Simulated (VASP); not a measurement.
Input of a VASP 6.6.1 run:

File INCAR:

```
SYSTEM = Zr3Si
ALGO = Normal ; EDIFF = 1E-7
ENCUT = 520 ; GGA = PE
ISIF = 2 ; ISMEAR = -1
LASPH = .TRUE. ; LCHARG = .FALSE.
LREAL = .FALSE. ; LWAVE = .FALSE.
NBANDS = 50 ; NELM = 100
PREC = Accurate ; SIGMA = 0.05
```

The input KPOINTS:

```
k-points
0
G
  5 5 6
  0 0 0
```

The input POSCAR:

```
Zr3Si
1.0
    6.1173840222      0.0000000000      0.0000000000
   -3.0586920111      5.2978099679      0.0000000000
    0.0000000000      0.0000000000      4.9710860000
Zr Si
6 2
Direct
    0.1727345050      0.3454690100      0.2500000000
    0.1727345050      0.8272654950      0.2500000000
    0.6545309900      0.8272654950      0.2500000000
    0.8272654950      0.6545309900      0.7500000000
    0.8272654950      0.1727345050      0.7500000000
    0.3454690100      0.1727345050      0.7500000000
    0.3333333333      0.6666666667      0.7500000000
    0.6666666667      0.3333333333      0.2500000000
```

Potentials or basis: VASP PAW PBE potentials, release 64 (Zr_sv, Si).

The run is started by

```bash
$ cat potpaw_PBE.64/Zr_sv/POTCAR potpaw_PBE.64/Si/POTCAR > POTCAR
$ mpirun -np 1 vasp_std > vasp.out
```

Q: Predict the largest force.

A: 0.082 eV/Å.

Q: Predict the band gap on the k mesh.

A: None (metal or under the smearing width).

Stress tensor (GPa, compression positive):
```
-0.72  0.00  0.00
 0.00 -0.72  0.00
 0.00  0.00 -1.01
```

Timing: the PBE single point behind this (8 atoms in its input) took 88 s on one MPI rank of Intel Xeon 6975P-C (Granite Rapids). The host was shared with other jobs, which can slow a run.
